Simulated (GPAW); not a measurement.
Set up this calculation in GPAW 26.7.0, as an ASE script.

```
Task                : equation of state
Functional          : PBE
Potentials or basis : GPAW PAW data sets (gpaw-data 1.2.1)
Cutoff              : 800 eV
Basis               : pw
k mesh              : 8 × 8 × 8
Occupations         : fermi-dirac, width 0.05 eV
Spin                : collinear spin, ferromagnetic start
Starting moments    : [1.0, 0.0] μB
Maxiter             : 150
Eos scales          : [0.94, 0.96, 0.98, 1.0, 1.02, 1.04, 1.06]
```

The structure of CeS lies in CeS.xyz:

```xyz
2
Lattice="0.0000000000 2.8890000000 2.8890000000 2.8890000000 0.0000000000 2.8890000000 2.8890000000 2.8890000000 0.0000000000" Properties=species:S:1:pos:R:3 pbc="T T T"
Ce     0.0000000000      0.0000000000      0.0000000000
S      2.8890000000      2.8890000000      2.8890000000
```

The input as run:

run.py

```python
from ase.eos import EquationOfState
from ase.io import Trajectory, read
from ase.units import GPa
from gpaw import GPAW, PW

atoms = read('CeS.xyz')
atoms.set_initial_magnetic_moments([1.0, 0.0])

traj = Trajectory('eos.traj', 'w')
volumes, energies = [], []
for x in [0.94, 0.96, 0.98, 1.0, 1.02, 1.04, 1.06]:
    a = atoms.copy()
    a.set_cell(atoms.cell * x**(1 / 3), scale_atoms=True)
    calc = GPAW(mode=PW(800),
                xc='PBE',
                kpts={'size': (8, 8, 8), 'gamma': True},
                occupations={'name': 'fermi-dirac', 'width': 0.05},
                nbands=22,
                convergence={'density': 1e-05, 'energy': 1e-05},
                maxiter=150,
                txt=f'eos-{x:.2f}.txt')
    a.calc = calc
    energies.append(a.get_potential_energy(force_consistent=True))
    volumes.append(a.get_volume())
    p = -a.get_stress()[:3].mean() / GPa
    calc.write(f'eos-{x:.2f}.gpw')
    traj.write(a)
    print(f'{x:.2f} {volumes[-1]:10.4f} A^3 {energies[-1]:14.6f} eV {p:9.3f} GPa', flush=True)

v0, e0, B = EquationOfState(volumes, energies, eos='birchmurnaghan').fit()
print(f'V0 = {v0:.4f} A^3, E0 = {e0:.6f} eV, B0 = {B / GPa:.2f} GPa')
```

Potentials or basis: GPAW PAW data sets (gpaw-data 1.2.1), pw.

Command:

```console
$ OMP_NUM_THREADS=1 python run.py
```

Results of the run:

| Item | Value |
| --- | --- |
| Equilibrium volume | 23.19 Å³/atom |
| Bulk modulus | 81 GPa |
| Pressure derivative of the bulk modulus | 5.3 |

Caveat: one-centre terms of the f shell are cut off; the magnetic or orbital state may not be the lowest; without U or exact exchange the f levels are misplaced, which can close gaps and shift moments and volumes.

It took 12 min on 1 thread of Arm Neoverse V1, with other jobs on the host, peak memory 0.47 GiB.
